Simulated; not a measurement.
## Bi2Te3: Yb on a Bi site

Level of theory: PBE+U (Yb 6 eV), collinear spin, scalar-relativistic; plane waves to 420 eV (PAW set soft_2), k-mesh 2×2×2. The host itself was relaxed with PBE.

The relaxed host crystal (Kohn–Sham gap 0.52 eV):

```
CELL_PARAMETERS angstrom
2.22443 1.28428 10.67239
-2.22443 1.28428 10.67239
0.00000 -2.56855 10.67239
ATOMIC_POSITIONS crystal
Bi 0.60253 0.60253 0.60253
Bi 0.39747 0.39747 0.39747
Te 0.78448 0.78448 0.78448
Te 0.00000 0.00000 0.00000
Te 0.21552 0.21552 0.21552
```

Supercell of 20 atoms, rows of the matrix [[2,0,-2],[0,2,-2],[1,1,-1]] times the cell vectors; Yb on a Bi site at (0.603, 0.603, 0.603) in fractions of the cell above. Atoms are relaxed at the host's cell. The cell loses 1 of its 8 Bi, so this is a heavily doped crystal.

Distances from the Yb atom (Å), by shell of the perfect crystal:

```csv
shell,perfect crystal,"relaxed, charge 0"
3 Te,3.09,3.17
3 Te,3.29,3.19
```

```csv
charge,moment of the cell (μB),moment on Yb (μB),4f electrons on Yb,gap of the cell on the mesh (eV),carriers
0,0.01,0.00,14.0,0.00,in a band of the host or near its edge
```

On this mesh the host's own supercell has a gap of 0.51 eV.

What do these numbers say about the valence and the carriers?

At charge 0 a carrier lies in a band of the host or at its edge (levels aligned by the semicore states), so it isn't shown to be bound to the defect (semilocal functionals spread carriers too far and can miss a bound one), and no level is taken from that state.

No formation energy is given, since the elements' reference energies were found without the U used here.

Relaxed cell at charge 0:

```
Bi2Te3 Yb_Bi charge 0
1.0
     4.4489    7.7057    0.0000
    -4.4489    7.7057    0.0000
     0.0000    5.1371   10.6724
Yb Bi Te
1 7 12
Direct
  0.3914 0.3914 0.8259
  0.3941 0.9036 0.7987
  0.9036 0.3941 0.7987
  0.9036 0.9036 0.7987
  0.6011 0.6011 0.1967
  0.5992 0.1050 0.1908
  0.1050 0.5992 0.1908
  0.1050 0.1050 0.1908
  0.2156 0.2156 0.3531
  0.2134 0.7159 0.3549
  0.7159 0.2134 0.3549
  0.7159 0.7159 0.3549
  0.4996 0.9980 0.0027
  0.4996 0.4996 0.0027
  0.0010 0.0010 0.9971
  0.9980 0.4996 0.0027
  0.7862 0.7862 0.6414
  0.7801 0.2859 0.6480
  0.2859 0.7801 0.6480
  0.2859 0.2859 0.6480
```

Caveats: bands were filled unevenly over the k points at some point of the run; a moment set at the start was lost; open f or d shells may hold a state above the lowest; the odd electron ends without a moment, so a state with one unpaired electron may lie lower; semilocal functionals make gaps too small, which shifts levels too; small supercell, so energies and levels can be off by tenths of an eV; the atoms kept the symmetry of the start, so a distorted state could lie lower.

The filled 4f shell and vanishing local moment identify Yb as divalent in the computed state. Since it replaces formally trivalent Bi, electron counting leaves the cell one electron short. The carrier is therefore most naturally a hole in the mainly Te 5p valence band, making Yb an acceptor here, and the closed gap fits this picture. Trivalent Yb would instead be isovalent with Bi and supply no carrier, but it would have an open 4f shell, which this solution lacks.

The relaxation points the same way. The two Te shells move from 3.09 and 3.29 Å to 3.17 and 3.19 Å, nearly equalising while their mean hardly changes. Divalent Yb is close in size to trivalent Bi, whereas the smaller trivalent ion should pull Te inwards. The lost asymmetry probably reflects more ionic, less directional bonding once the Bi 6p orbitals are gone.

The host gap is well above the known one, chiefly because spin-orbit coupling, which inverts the band edges in Bi2Te3, is absent; the hole's detailed band character therefore remains open.

Timing: 5 of the runs behind this took 5.2 s to 5.4 min of wall time each (median 17 s), on 8 threads of Arm Neoverse V1. Among them: PBE single point (20 atoms), 5.2 s; PBE cell relaxation (5 atoms), 17 s; PBE+U relaxation (20 atoms), 1.8 min; PBE phonon run, 5.4 min. Launch command: `dft run input.yaml --threads 8 --pin off --max-ram 14336MiB --backend cpu --events-out ev --progress --plain --runs-dir out`. This isn't a like-for-like benchmark. The machines were shared with other jobs. The program was a development build.
